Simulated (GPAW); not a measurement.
# GaAs (P6_3mc) in GPAW: single point with r2SCAN

Aim: the single point of GaAs with r2SCAN.

Everything below comes from runs of GPAW 26.7.0. Logs are shortened: lines on timing, memory, paths and dates and some standing lists are left out, and cuts for length are marked. The log counts tension as positive stress, the text compression.

## 1. The crystal as given

It takes space group P6_3mc (No. 186, hexagonal). Conventional cell: a = 3.994 Å, b = 3.994 Å, c = 6.586 Å, α = 90.00°, β = 90.00°, γ = 120.00°. As (site symmetry 3m) has 4 Ga at 2.45 to 2.46 Å as nearest neighbours. Ga (site symmetry 3m) is surrounded by 4 As at 2.45 to 2.46 Å.

Measurements of this composition are mostly on another form, of space group No. 216.

## 2. Single point, r2SCAN

Contents of run.py:

```python
from ase.dft.bandgap import bandgap
from ase.io import read, write
from ase.units import GPa
from gpaw import GPAW, PW

atoms = read('POSCAR')

calc = GPAW(mode=PW(400),
            xc='MGGA_X_R2SCAN+MGGA_C_R2SCAN',
            kpts={'size': (6, 6, 4), 'gamma': True},
            occupations={'name': 'fermi-dirac', 'width': 0.01},
            nbands=18,
            convergence={'density': 1e-05, 'energy': 1e-05},
            maxiter=150,
            txt='gpaw.txt')
atoms.calc = calc
energy = atoms.get_potential_energy()
forces = atoms.get_forces()
stress = atoms.get_stress()
calc.write('gs.gpw')
write('result.traj', atoms)
print(f'Energy: {energy:.6f} eV')
print('Forces (eV/A):')
print(forces.round(4))
print('Stress (GPa):', (stress / GPa).round(3))
print('Fermi level:', round(calc.get_fermi_level(), 4), 'eV')
print(f'Gap: {bandgap(calc)[0]:.4f} eV, direct: {bandgap(calc, direct=True)[0]:.4f} eV')
```

Contents of POSCAR:

```
GaAs
1.0
    3.9935904432      0.0000000000      0.0000000000
   -1.9967952216      3.4585507761      0.0000000000
    0.0000000000      0.0000000000      6.5861091900
As Ga
2 2
Direct
    0.6666666667      0.3333333333      0.8740159000
    0.3333333333      0.6666666667      0.3740159000
    0.6666666667      0.3333333333      0.4999841000
    0.3333333333      0.6666666667      0.9999841000
```

Potentials or basis: GPAW PAW data sets (gpaw-data 1.2.1), pw.

On the command line:

```
$ OMP_NUM_THREADS=1 python run.py
```

gpaw.txt:

```text
__  _  _
 | _ |_)|_||  |
 |__||  | ||/\| - 26.7.0

Input parameters:
  mode=PW(ecut=400.0),
  convergence={'density': 1e-05, 'energy': 1e-05},
  kpts=MonkhorstPack(size=(6, 6, 4), gamma=True),
  maxiter=150,
  nbands=18,
  occupations=Occupations(name='fermi-dirac', width=0.01),
  xc=XC(name='MGGA_X_R2SCAN+MGGA_C_R2SCAN')

Diagonalizing LCAO Hamiltonian
Converting LCAO to pw mode

        Ga
            As

            Ga
        As

Atoms  # Å, Bohr magnetons
|   | symbol |         x |        y |        z |    initial magnetic moments |
|---|--------|-----------|----------|----------|-----------------------------|
| 0 |     As |  1.996795 | 1.152850 | 5.756364 | ( 0.0000,  0.0000,  0.0000) |
| 1 |     As | -0.000000 | 2.305701 | 2.463310 | ( 0.0000,  0.0000,  0.0000) |
| 2 |     Ga |  1.996795 | 1.152850 | 3.292950 | ( 0.0000,  0.0000,  0.0000) |
| 3 |     Ga | -0.000000 | 2.305701 | 6.586004 | ( 0.0000,  0.0000,  0.0000) |

Unit cell  # Å
| periodic |         x |        y |        z |  lengths |     angles |
|----------|-----------|----------|----------|----------|------------|
|      yes |  3.993590 | 0.000000 | 0.000000 | 3.993590 |  90.000000 |
|      yes | -1.996795 | 3.458551 | 0.000000 | 3.993590 |  90.000000 |
|      yes |  0.000000 | 0.000000 | 6.586109 | 6.586109 | 120.000000 |

Number of symmetries: 6
Symmetry operations  # r_c * U_cc + t_c -> r_c
|   | kind |            matrix            |
|---|------|------------------------------|
| 0 |  σ   |  1, 1, 0,  0,-1, 0,  0, 0, 1 |
| 1 |  E   |  1, 0, 0,  0, 1, 0,  0, 0, 1 |
| 2 |  C3  |  0, 1, 0, -1,-1, 0,  0, 0, 1 |
| 3 |  σ   |  0,-1, 0, -1, 0, 0,  0, 0, 1 |
| 4 |  σ   | -1, 0, 0,  1, 1, 0,  0, 0, 1 |
| 5 |  C3  | -1,-1, 0,  1, 0, 0,  0, 0, 1 |

BZ-sampling:
  Number of BZ points: 144
  Number of IBZ points: 24

  Monkhorst-Pack size: [6, 6, 4]
  Monkhorst-Pack shift: [0.08333333333333333, 0.08333333333333333, 0.125]

K-points  # in reciprocal-cell coordinates
|     |                                coordinates |     weight |
|-----|--------------------------------------------|------------|
|   0 | (  0.00000000,   0.00000000,   0.00000000) | 0.00694444 |
|   1 | (  0.00000000,   0.00000000,   0.25000000) | 0.01388889 |
|   2 | (  0.00000000,   0.00000000,   0.50000000) | 0.00694444 |
|   3 | (  0.16666667,   0.00000000,  -0.25000000) | 0.04166667 |
|   4 | (  0.16666667,   0.00000000,   0.00000000) | 0.04166667 |
|   5 | (  0.16666667,   0.00000000,   0.25000000) | 0.04166667 |
|   6 | (  0.16666667,   0.00000000,   0.50000000) | 0.04166667 |
|   7 | (  0.33333333,  -0.16666667,   0.00000000) | 0.04166667 |
|   8 | (  0.33333333,  -0.16666667,   0.25000000) | 0.08333333 |
|   9 | (  0.33333333,  -0.16666667,   0.50000000) | 0.04166667 |
| ... |                                            |            |
|  23 | (  0.50000000,   0.50000000,   0.50000000) | 0.02083333 |

Plane wave coefficients: 1677
Cutoff: 400.0 eV

Spin-components: 1 (collinear spins)
Bands:           18
Projectors:      20
Spin-degeneracy: 2
Datatype:        complex128

Density:
  Valence electrons: 16.0
  Components: 1
  Grid points: [20 20 32]
  Charge: 0.0  # |e|

Potential:
  Grid points: [20 20 32]

species:
  As:
    name:    Arsenic
    Z:       33.0
    valence: 5
    core:    28
    charge:  0.0  # [|e|]
    compensation charges:
      type: gauss
      rc: 0.33  # [Å]
      lmax: 2
    cutoffs:
      filter: 1.87  # [Å]
      core: 2.96  # [Å]
    projectors
    | kind |    occ | energy [eV] | rcut [Å] |
    |------|--------|-------------|----------|
    |   4s |  2.000 |     -14.487 |    1.058 |
    |   4p |  3.000 |      -5.196 |    1.058 |
    |    s |        |      12.725 |    1.058 |
    |    p |        |      22.016 |    1.058 |
    |    d |        |       0.000 |    1.058 |

    Using partial waves for As as LCAO basis

  Ga:
    name:    Gallium
    Z:       31.0
    valence: 3
    core:    28
    charge:  0.0  # [|e|]
    compensation charges:
      type: gauss
      rc: 0.37  # [Å]
      lmax: 2
    cutoffs:
      filter: 2.06  # [Å]
      core: 4.17  # [Å]
    projectors
    | kind |    occ | energy [eV] | rcut [Å] |
    |------|--------|-------------|----------|
    |   4s |  2.000 |      -8.945 |    1.164 |
    |   4p |  1.000 |      -2.580 |    1.164 |
    |    s |        |      18.266 |    1.164 |
    |    p |        |      24.631 |    1.164 |
    |    d |        |       0.000 |    1.164 |

    Using partial waves for Ga as LCAO basis

Reference energy: -228775.290258  # eV

eigensolver:
  PPCG
  Converge bands: occupied
  niter=2

density mixing:
  MSR1-Mixer
  Pratt-step length: 0.05
  Maximum mixing coefficient: 0.75
  Old densities: 10
  SVD Regularization: 0.005
  Good broyden scale: 1.0
  Trust region scale: 1.0
  Backstep threshold: 4.0
  History deletion threshold: 6.0
  Fourier metric: weight=20.0, sigma=0.015

occupation numbers:
  Fermi-Dirac:
    width: 0.0100  # eV

poisson solver:
  ecut: 3200.0  # eV

xc functional:
  name: MGGA_X_R2SCAN+MGGA_C_R2SCAN with 2 nearest neighbor stencil

convergence criteria:
- Maximum integral of absolute [dens]ity change: 1e-05 electrons / valence electron
- Maximum [total energy] change in last 3 cyles: 1e-05 eV / valence electron
- Maximum integral of absolute [eigenst]ate change: 4e-08 eV^2 / valence electron
maximum number of iterations: 150

SCF iterations
|iter     | |      energy | eigst |  dens |
|---------|-|-------------|-------|-------|
|iter:   1| |  -50.078578 | -0.60 |       |
|iter:   2| |  -48.400971 | -1.81 | -0.90 |
|iter:   3| |  -48.474882 | -1.72 | -0.90 |
|iter:   4| |  -48.458871 | -2.27 | -1.14 |
|iter:   5| |  -48.459624 | -3.63 | -2.04 |
|iter:   6| |  -48.460060 | -4.46 | -2.53 |
|iter:   7| |  -48.460054 | -6.08 | -3.39 |
|iter:   8| |  -48.460055c| -7.00 | -3.71 |
|iter:   9| |  -48.460055c| -7.54c| -4.33 |
|iter:  10| |  -48.460055c| -7.61c| -4.63 |
|iter:  11| |  -48.460054c| -8.60c| -5.14c|

Converged in 11 steps
Energy contributions relative to reference atoms: (reference = -228775.290258)

Energy contributions:
  Kinetic:          44.570965
  Coulomb:         -38.414697
  Zero:             -0.199126
  External:          0.000000
  Xc:              -54.417197
  Entropy:          -0.000000
  Spinorbit:         0.000000
  ----------------------------
  Free energy:     -48.460054
  Extrapolated:    -48.460054

dipole moment: (-0.000034, -0.000059, 20.649736)  # |e|*Ang

Fermi level: 5.000
Eigenvalues  # (at kpt = [0.000, 0.000, 0.000])
| band index |      eig [eV] | occ [0-2] |
|------------|---------------|-----------|
|          0 |        -8.547 |     2.000 |
|          1 |        -6.871 |     2.000 |
|          2 |        -2.170 |     2.000 |
|          3 |         3.397 |     2.000 |
|          4 |         3.397 |     2.000 |
|          5 |         4.499 |     2.000 |
|          6 |         4.685 |     2.000 |
|          7 |         4.685 |     2.000 |
|          8 |         5.705 |     0.000 |
|          9 |         5.802 |     0.000 |
|         10 |         8.509 |     0.000 |
|         11 |         8.509 |     0.000 |
|         12 |         8.893 |     0.000 |
|         13 |        10.497 |     0.000 |
|         14 |        10.497 |     0.000 |
|         15 |        12.576 |     0.000 |
|        ... |               |           |
|         17 |        13.193 |     0.000 |

Gap: 1.020 eV
Transition (v -> c):
  (s=0, k=0, n=7, [0.00, 0.00, 0.00]) -> (s=0, k=0, n=8, [0.00, 0.00, 0.00])
No difference between direct/indirect transitions

Forces  # eV/Ang
|        x |       y |        z |
|----------|---------|----------|
| -0.00000 | 0.00000 | -0.01488 |  # As   0
|  0.00000 | 0.00000 | -0.01482 |  # As   1
|  0.00000 | 0.00000 |  0.01459 |  # Ga   2
|  0.00000 | 0.00000 |  0.01460 |  # Ga   3

Stress tensor  # eV/Ang^3
|         x |         y |         z |
|-----------|-----------|-----------|
| -0.003590 |  0.000000 |  0.000000 |
| -0.000000 | -0.003590 | -0.000000 |
|  0.000000 | -0.000000 | -0.002262 |

# Writing to gs.gpw (mode='')
```

Wall time 25 s (1 thread of Arm Neoverse V2, shared host); peak memory 0.23 GiB.

The run converged, but some of its settings lie outside the range that counts as converged, so its numbers aren't taken as properties of the crystal.

What came out:

- Free energy: -48.4601 eV
- Pressure: 0.5 GPa
- Largest force: 0.015 eV/Å
- Band gap on the k mesh: 1.02 eV, direct

Caveat: the cutoff is short for stress and forces, so pressures can be off by a GPa or more; the PAW data sets were made with another functional, which shifts forces and pressure a little.
